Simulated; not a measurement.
# CaF2: the effect of functional

Crystal: CaF2.

```
CELL_PARAMETERS angstrom
3.79892 0.00000 0.00000
0.00000 3.79892 0.00000
0.00000 0.00000 3.06267
ATOMIC_POSITIONS crystal
Ca 0.00000 0.00000 0.50000
F 0.50000 0.00000 0.00000
F 0.00000 0.50000 0.00000
```

The cell comes from a database or a generator and needn't be the stable form of this composition.

The cell isn't the ideal one: volume scaled by 1.04.

Alike in all runs:

| Quantity | Value |
| --- | --- |
| Program | unnamed code |
| Task | single point |
| Potentials or basis | built-in PAW |
| k mesh | 7 × 7 × 9 |
| Occupations | fermi-dirac, width 0.05 eV |
| Spin | no spin polarisation |

```csv
functional,cutoff,gap on the mesh (eV),pressure (GPa)
r2SCAN,500 eV (not typed: the program's choice for these potentials),5.85,-5.9
LDA,420 eV (not typed: the program's choice for these potentials),?,?
PBEsol,420 eV (not typed: the program's choice for these potentials),5.10,-6.2
```

Q: What does the run with functional LDA give?

A: gap on the mesh 4.96 eV; pressure -10.2 GPa.

Caveats: odd divisions of the mesh miss points on the zone boundary, where band edges often lie, so the gap on the mesh can be too wide; the PAW data sets come from PBE, with cores solved anew for the run's functional, which leaves a small shift of forces and pressure.

A k mesh can miss the band edges.

Runs at the PBE level aren't shown here.

Wall times with 3 atoms in the input: PBEsol single point, 2 s; LDA single point, 2.1 s; r2SCAN single point, 4.8 s. They ran on one thread of Intel Xeon at 2.3 GHz. Launch command: `dft run input.yaml --threads 1 --pin off --max-ram 3584MiB --backend cpu --events-out ev --progress --plain --runs-dir out`. This isn't a like-for-like benchmark. The hosts were shared, and the program was a development build.
